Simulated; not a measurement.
**SnS2: single points about a listed cell**

A set of self-consistent runs on SnS2 under random distortions, further strains and shifts, distortions that keep the symmetry, to map its energy surface near the listed cell.

Program: an electronic-structure code. Level of theory: DFT PBEsol, scalar-relativistic, plane waves, PAW. These are calculated values, not measurements.

1 further run of the same task is left out (set aside as unsound or not needed).

**1. The structure to begin with**

Symmetry: P-3m1, No. 164, trigonal system. The conventional cell has a = 3.598 Å, b = 3.598 Å, c = 5.494 Å, α = 90.00°, β = 90.00°, γ = 120.00°. Sn (site symmetry -3m) is surrounded by 6 S at 2.53 Å. Around S (site symmetry 3m) lie 3 Sn at 2.53 Å.

As a file:

```
CELL_PARAMETERS angstrom
3.59830 0.00000 0.00000
-1.79915 3.11622 0.00000
0.00000 0.00000 5.49400
ATOMIC_POSITIONS crystal
Sn 0.00000 0.00000 0.00000
S 0.66667 0.33333 0.26390
S 0.33333 0.66667 0.73610
```

The structure comes from the Crystallography Open Database.

**2. Random moves and strain, cell strained**

Against the listed cell: strain xx, yy, zz, yz, xz, xy = +1.8, +2.7, +3.7, -0.2, +1.0, +0.0 %; atoms moved by 0.25 Å root mean square, at most 0.32 Å.

input.yaml reads:

```yaml
crystal:
  lattice:
    - [3.662817867, -0.000287864, 0.0359830034]
    - [-1.831658231, 3.2011246091, -0.0255639151]
    - [0.05494, -0.01335042, 5.6956298]
  atoms:
    - { symbol: Sn, position: [-0.0756935915, -0.0466655188, -0.0057189661] }
    - { symbol: S, position: [0.7541713275, 0.3431368789, 0.2825512559] }
    - { symbol: S, position: [0.3215238685, 0.7035318489, 0.7231677102] }
basis:
  ecutwfc: 420
kpoints:
  mp_grid: { grid: [9, 9, 6] }
hamiltonian:
  xc: pbesol
scf:
  occupations: { method: gaussian, width: 0.02 }
output:
  forces: true
  stress: true
  eigenvalues: true
  populations: true
```

Run with:

```
dft run input.yaml --threads 1 --pin off --max-ram 1331MiB --backend cpu --events-out ev --progress --plain --runs-dir out
```

The log of the run, shortened:

```text
Warning: RAYON_NUM_THREADS=1 ignored (pool sized by the plan → 1); use --threads N
[...]
Pseudopotentials: kind: paw
Pseudopotential: Sn, paw, valence charge 14, recommended cutoff 420 eV (normal), Sn.paw
Pseudopotential: S, paw, valence charge 6, recommended cutoff 420 eV (normal), S.paw
Functional definition: PBEsol
[...]
Crystal: 3 atoms, lattice volume = 66.772 Å³
Basis set: ecut = 420 eV, 1311 PW (Γ), exchange–correlation on 50×50×80 points (8 copies of the dense FFT grid, shifted against one another)
Bands: 17, of which v1, the nominal top of the filled ones, is band 13 counted from 1 (12 counted from 0)
Symmetry: 1 space group operations
Space group: P1 (ITA 1), of the structure as read, at distance tolerance 4.1e-5 Å
k-points: 244 of 486 (time reversal used)
[...]
SCF iter   1: F=—  HF=-7720.364473 eV  |F-HF|=—  |Δ(HF+E_count)|=         —  Δρ=4.51e-3  dr2=2.21e-2  ethr=1.77e-3  ⟨swp⟩=6.4  Hψ=24866  notcnv=0
[...]
SCF iter   6: F=-7720.357542 eV  HF=-7720.357542 eV  |F-HF|=1.44e-8  |Δ(HF+E_count)|=   4.90e-7  Δρ=7.70e-6  dr2=5.10e-8  ethr=3.85e-10  ⟨swp⟩=6.3  Hψ=21345  notcnv=0
[...]
SCF converged after 6 iterations
Free energy (F): -7720.357542 eV
[...]
E sigma→0 (E₀):  -7720.357542 eV
Fermi energy:    7.472773 eV
[...]
--- Forces (eV/Å), atoms counted from 1 ---
  atom   1  Sn     0.67233183     0.01706019     0.20531949
  atom   2  S     -0.72118142     0.35236349    -0.87925823
  atom   3  S      0.04883914    -0.36942541     0.67394204
[...]
--- Stress (GPa, compression-positive) ---
       -0.295064       2.042472      -1.161359
        2.042472      -1.719167       2.587249
       -1.161359       2.587249      -2.561785
  P = ⅓ Tr σ = -1.5253 GPa (-15.253 kbar)
--- Band table (eV; the first three rows and the last of 244) ---
  k-point 0: bands = ["-14.2354", "-14.2117", "-14.1615", "-14.1496", "-14.1408", "-6.8670", "-4.7524", "0.4207", "5.5337", "6.1137", "6.3884", "6.9269", "7.3502", "8.0906", "10.4667", "11.8668", "12.9995"]
[...]
--- Löwdin populations: 3 sites ---
  site symbol       q [e]
     0     Sn     13.2720
     1      S      6.3114
     2      S      6.2653
  spilling = 0.005818 (of n_electrons = 26.000000)
```

Run time: 55 s. Hardware: 1 thread of an x86-64 CPU, shared host; peak memory 0.57 GiB.

Site by site:

| atom | Löwdin electrons |
| --- | --- |
| Sn1 | 13.27 |
| S2 | 6.31 |
| S3 | 6.27 |

The Löwdin counts miss 0.15 of the 26 electrons, which the atomic orbitals do not span, so they are no charges.

**3. A change within the space group**

Against the listed cell: strain xx, yy, zz, yz, xz, xy = +5.0, +5.0, -1.0, +0.0, +0.0, +0.0 %; atoms moved by 0.10 Å root mean square, at most 0.12 Å.

input.yaml reads:

```yaml
crystal:
  lattice:
    - [3.7774237329, 0.0, 0.0]
    - [-1.8887118664, 3.2713449135, 0.0]
    - [0.0, 0.0, 5.43785132]
  atoms:
    - { symbol: Sn, position: [0.0, 0.0, 0.0] }
    - { symbol: S, position: [0.6666666667, 0.3333333333, 0.2416075924] }
    - { symbol: S, position: [0.3333333333, 0.6666666667, 0.7583924076] }
basis:
  ecutwfc: 420
kpoints:
  mp_grid: { grid: [9, 9, 6] }
hamiltonian:
  xc: pbesol
scf:
  occupations: { method: gaussian, width: 0.02 }
output:
  forces: true
  stress: true
  eigenvalues: true
```

Run with:

```
dft run input.yaml --threads 1 --pin off --max-ram 1331MiB --backend cpu --events-out ev --progress --plain --runs-dir out
```

The log of the run, shortened:

```text
Warning: RAYON_NUM_THREADS=1 ignored (pool sized by the plan → 1); use --threads N
[...]
Pseudopotentials: kind: paw
Pseudopotential: Sn, paw, valence charge 14, recommended cutoff 420 eV (normal), Sn.paw
Pseudopotential: S, paw, valence charge 6, recommended cutoff 420 eV (normal), S.paw
Functional definition: PBEsol
[...]
Crystal: 3 atoms, lattice volume = 67.197 Å³
Basis set: ecut = 420 eV, 1291 PW (Γ), exchange–correlation on 54×54×80 points (8 copies of the dense FFT grid, shifted against one another)
Bands: 17, of which v1, the nominal top of the filled ones, is band 13 counted from 1 (12 counted from 0)
Symmetry: 12 space group operations
Space group: P-3m1 (ITA 164), of the structure as read, at distance tolerance 4.1e-5 Å
k-points: 62 of 486
[...]
SCF iter   1: F=—  HF=-7720.640234 eV  |F-HF|=—  |Δ(HF+E_count)|=         —  Δρ=4.36e-3  dr2=1.86e-2  ethr=1.77e-3  ⟨swp⟩=6.5  Hψ=6337  notcnv=0
[...]
SCF iter   6: F=-7720.633562 eV  HF=-7720.633562 eV  |F-HF|=3.63e-8  |Δ(HF+E_count)|=   1.26e-6  Δρ=8.41e-6  dr2=5.47e-8  ethr=3.85e-10  ⟨swp⟩=6.8  Hψ=5598  notcnv=0
[...]
SCF converged after 6 iterations
Free energy (F): -7720.633562 eV
[...]
E sigma→0 (E₀):  -7720.633562 eV
Fermi energy:    7.569653 eV
[...]
--- Forces (eV/Å), atoms counted from 1 ---
  atom   1  Sn    -0.00000000     0.00000000    -0.00000000
  atom   2  S     -0.00000000    -0.00000000     1.06761182
  atom   3  S      0.00000000     0.00000000    -1.06761182
[...]
--- Stress (GPa, compression-positive) ---
        0.205070       0.000000       0.000000
        0.000000       0.205070      -0.000000
       -0.000000      -0.000000       7.362510
  P = ⅓ Tr σ = 2.5909 GPa (25.909 kbar)
--- Band table (eV; the first three rows and the last of 62) ---
  k-point 0: bands = ["-14.3239", "-14.3239", "-14.2950", "-14.2533", "-14.2533", "-7.3340", "-4.8261", "1.4805", "5.4513", "5.4513", "5.7284", "5.7284", "7.2355", "7.9038", "9.4978", "11.5654", "11.5654"]
[...]
```

Wall time 8.1 s (1 thread of an x86-64 CPU, shared host); peak memory 0.38 GiB.

**4. Changing settings: xc_grid 3, occupations.method tetrahedron_uncorrected, width left out**

Edit input.yaml of step 3 so:

```diff
@@ -11,2 +11,3 @@
   ecutwfc: 420
+  xc_grid: 3
 kpoints:
@@ -16,6 +17,6 @@
 scf:
-  occupations: { method: gaussian, width: 0.02 }
+  occupations: { method: tetrahedron_uncorrected }
 output:
   forces: true
+  eigenvalues: true
   stress: true
-  eigenvalues: true
```

Run with:

```
dft run input.yaml --threads 1 --pin off --max-ram 1331MiB --backend cpu --events-out ev --progress --plain --runs-dir out
```

The log of the run, shortened:

```text
Warning: RAYON_NUM_THREADS=1 ignored (pool sized by the plan → 1); use --threads N
[...]
Pseudopotentials: kind: paw
Pseudopotential: Sn, paw, valence charge 14, recommended cutoff 420 eV (normal), Sn.paw
Pseudopotential: S, paw, valence charge 6, recommended cutoff 420 eV (normal), S.paw
Functional definition: PBEsol
[...]
Crystal: 3 atoms, lattice volume = 67.197 Å³
Basis set: ecut = 420 eV, 1291 PW (Γ), exchange–correlation on 81×81×120 points (27 copies of the dense FFT grid, shifted against one another)
Bands: 17, of which v1, the nominal top of the filled ones, is band 13 counted from 1 (12 counted from 0)
Symmetry: 12 space group operations
Space group: P-3m1 (ITA 164), of the structure as read, at distance tolerance 4.1e-5 Å
k-points: 62 of 486
[...]
SCF iter   1: F=—  HF=-7720.640200 eV  |F-HF|=—  |Δ(HF+E_count)|=         —  Δρ=4.36e-3  dr2=1.86e-2  ethr=1.77e-3  ⟨swp⟩=6.5  Hψ=6349  notcnv=0
[...]
SCF iter   6: F=-7720.633564 eV  HF=-7720.633564 eV  |F-HF|=3.75e-8  |Δ(HF+E_count)|=   1.26e-6  Δρ=8.40e-6  dr2=5.41e-8  ethr=3.85e-10  ⟨swp⟩=5.4  Hψ=4256  notcnv=0
[...]
SCF converged after 6 iterations
Free energy (F): -7720.633564 eV
[...]
E sigma→0 (E₀):  -7720.633564 eV
Fermi energy:    7.235464 eV
[...]
--- Forces (eV/Å), atoms counted from 1 ---
  atom   1  Sn    -0.00000000     0.00000000    -0.00000000
  atom   2  S     -0.00000000     0.00000000     1.06761126
  atom   3  S      0.00000000     0.00000000    -1.06761126
[...]
--- Stress (GPa, compression-positive) ---
        0.205063       0.000000      -0.000000
        0.000000       0.205063       0.000000
        0.000000       0.000000       7.362507
  P = ⅓ Tr σ = 2.5909 GPa (25.909 kbar)
--- Band table (eV; the first three rows and the last of 62) ---
  k-point 0: bands = ["-14.3239", "-14.3239", "-14.2950", "-14.2533", "-14.2533", "-7.3340", "-4.8261", "1.4805", "5.4513", "5.4513", "5.7284", "5.7284", "7.2355", "7.9038", "9.4978", "11.5654", "11.5654"]
[...]
```

Wall time 7 s (1 thread of an x86-64 CPU, shared host); peak memory 0.4 GiB.

| run | ending | energy change | pressure (GPa) | gap (eV) | force (eV/Å) | cycles | time |
| --- | --- | --- | --- | --- | --- | --- | --- |
| step 3 | converged | 0 | 2.6 | 0.67 | 1.07 | 6 | 8.1 s |
| variant | converged | 0.0 meV/atom (σ→0) | 2.6 | 0.67 | 1.07 | 6 | 7 s |

Changing the numerical grids and smearing leaves the energy as it was (0.0 meV/atom).

(Part 1 of 2 ends here.)
